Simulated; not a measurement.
# NbRu: the effect of functional

NbRu:

```
Ru Nb
1.0
     2.95945    0.00000    0.00000
     0.00000    2.95945    0.00000
     0.00000    0.00000    3.33432
Ru Nb
1 1
Direct
  0.50000 0.50000 0.50000
  0.00000 0.00000 0.00000
```

The cell isn't the ideal one: volume scaled by 0.96.

Alike in all runs:

| Item | Value |
| --- | --- |
| Program | unnamed code |
| Task | single point |
| Potentials or basis | all-electron LAPW, scalar-relativistic |
| Basis error allowed | 0.001 eV/atom |
| k mesh | 9 × 9 × 8 |
| Occupations | fermi-dirac, width 0.05 eV |
| Spin | no spin polarisation |

Question: One run gave: pressure 22.5 GPa. Which functional did it use?
A. r2SCAN
B. LDA
C. PBEsol

Answer: A.

```tsv
functional	cutoff	pressure (GPa)
LDA	263 eV (chosen from the basis error)	11.4
PBEsol	264 eV (chosen from the basis error)	16.7
r2SCAN	264 eV (chosen from the basis error)	22.5
```

Time and hardware: 3 timed runs behind this (inputs of 2 atoms) took 28 to 34 s of wall time each, on one thread of Arm Neoverse V1. The hosts were shared with other jobs. The program was a development build.
